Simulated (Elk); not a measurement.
**CsH under changes of volume**

One of the cells (32.401 Å³/atom); the others are scaled copies at fixed shape and fractional positions:

```xyz
2
Lattice="0.0000 3.1880 3.1880 3.1880 0.0000 3.1880 3.1880 3.1880 0.0000" Properties=species:S:1:pos:R:3 pbc="T T T"
Cs    0.0000    0.0000    0.0000
H     3.1880    3.1880    3.1880
```

| Item | Value |
| --- | --- |
| Program | Elk 11.2.3 (patched build) |
| Functional | LDA |
| Potentials or basis | APW+lo converged |
| rgkmax | 10 |
| k mesh | 7 × 7 × 7 |
| Occupations | fermi-dirac, width 0.05 eV |
| Spin | no spin polarisation |

```csv
volume (Å³/atom),energy over the lowest point (meV/atom),gap on the mesh (eV)
30.457,0.00,2.17
31.105,?,?
31.753,7.66,2.21
32.401,12.42,2.23
33.049,17.68,2.25
33.697,23.59,2.27
34.345,29.87,2.29
```

Q: What does the run at 31.105 Å³/atom give?

A: Energy over the lowest point 3.53 meV/atom; gap on the mesh 2.19 eV.

Worked out: A Birch-Murnaghan fit of order 3 (a polynomial in V^(-2/3)) to the other rows has no minimum within the range. It gives 3.51 meV/atom at 31.105 Å³/atom, against the run's 3.53. A straight line through the other rows of the gap, of slope 0.999 eV per unit of ln V (its deformation potential), gives 2.19 eV, against the run's 2.19.

Energies are extrapolated to zero smearing.

Caveats: spin-orbit coupling is left out, which moves the levels of the heavy elements; an odd mesh through Γ misses points on the zone boundary, where band edges often lie.

Timing: 7 timed runs behind this (LDA equation of state; inputs of 2 atoms) took 64 to 76 s of wall time each (median 69 s), on 2 threads of Arm Neoverse V1. Launch command: `OMP_NUM_THREADS=2 elk`. The hosts were shared with other jobs.
